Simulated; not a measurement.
# Gradients around a point defect in BeS with oxygen replacing S

Defect: oxygen replacing S, neutral cell, 54 atoms; a supercell of BeS (zinc blende type, F-43m) built from a structure deposited in the COD (the entry's cell lengths or inner coordinates differ somewhat from later room-temperature determinations), with all atoms left at the host's positions.

Space group F-43m (No. 216); a = 14.5500 Å.

```csv
site,Wyckoff,site symmetry,x,y,z
Be1,16e,.3m,0.4167,0.0833,0.4167
Be3,24g,2.mm,0.7500,0.0833,0.7500
Be5,48h,..m,0.7500,0.9167,0.5833
Be14,4d,-43m,0.7500,0.7500,0.7500
Be18,16e,.3m,0.0833,0.5833,0.9167
O,4a,-43m,0.5000,0.0000,0.5000
S29,48h,..m,0.6667,0.0000,0.6667
S32,16e,.3m,0.8333,0.8333,0.6667
S36,16e,.3m,0.1667,0.6667,0.8333
S42,24f,2.mm,0.0000,0.6667,0.0000
```

One atom of each set is listed; the run and its k-mesh use a cell of 54 atoms with edges of 10.29, 10.29, 10.29 Å.

All values are calculated (DFT, PBE, plane waves and PAW, scalar-relativistic, 420 eV cutoff, Γ-centred 2×2×2 k-points, Fermi–Dirac smearing 0.01 eV), not measured.

V_zz is the principal component of the electric field gradient with the largest magnitude, η = (V_xx − V_yy)/V_zz and C_Q = eQV_zz/h.

Moments used: Q(17O) = -25.58 mb; Q(9Be) = 52.88 mb; Q(33S) = -69.40 mb.

Problem. List the sites by distance from the defect with their parameters.

Solution. The run is not spin-polarised.

```json
{"site": "O", "atoms alike": "1", "distance (Å)": "0.00", "V_zz (10²¹ V/m²)": "0.00", "η": "–", "C_Q (MHz)": "0"}
{"site": "Be1", "atoms alike": "4", "distance (Å)": "2.10", "V_zz (10²¹ V/m²)": "0.27", "η": "0.00", "C_Q (MHz)": "0.343"}
{"site": "S29", "atoms alike": "12", "distance (Å)": "3.43", "V_zz (10²¹ V/m²)": "0.18", "η": "0.44", "C_Q (MHz)": "-0.310"}
{"site": "Be5", "atoms alike": "12", "distance (Å)": "4.02", "V_zz (10²¹ V/m²)": "<0.005", "η": "–", "C_Q (MHz)": "≈0"}
{"site": "S42", "atoms alike": "6", "distance (Å)": "4.85", "V_zz (10²¹ V/m²)": "-0.016", "η": "0.72", "C_Q (MHz)": "0.027"}
{"site": "Be3", "atoms alike": "6", "distance (Å)": "5.29", "V_zz (10²¹ V/m²)": "<0.005", "η": "–", "C_Q (MHz)": "≈0"}
{"site": "S32", "atoms alike": "4", "distance (Å)": "5.94", "V_zz (10²¹ V/m²)": "0.010", "η": "0.00", "C_Q (MHz)": "-0.017"}
{"site": "Be14", "atoms alike": "1", "distance (Å)": "6.30", "V_zz (10²¹ V/m²)": "0.00", "η": "–", "C_Q (MHz)": "0"}
```

The nearest sites are listed, then the nearest (where missing) and the farthest of each element: 8 of 10 sites.

In the pure host every site is cubic and has no gradient, so all of these come from the defect and its images; values under about 0.05 can also be numerical noise.

The impurity has 4 Be at 2.10 Å.

The defect repeats with the cell of 54 atoms, so it feels its images. Be3, S32 and Be14 lie about as near to a second image as to the first, so V_zz and η there (zeros too) aren't those beside a lone defect. The neighbours have not yet relaxed around the defect (largest force 1.8 eV/Å), and relaxing can change the values around it severalfold.

Timing: the run behind this (54 atoms in its input) took 47 s of wall time on one thread of Arm Neoverse V1. Launch command: `dft run input.yaml --threads 1 --pin off --max-ram 3072MiB --backend cpu --events-out ev --progress --plain --runs-dir out`. The machine was shared with other jobs. The program was a development build.
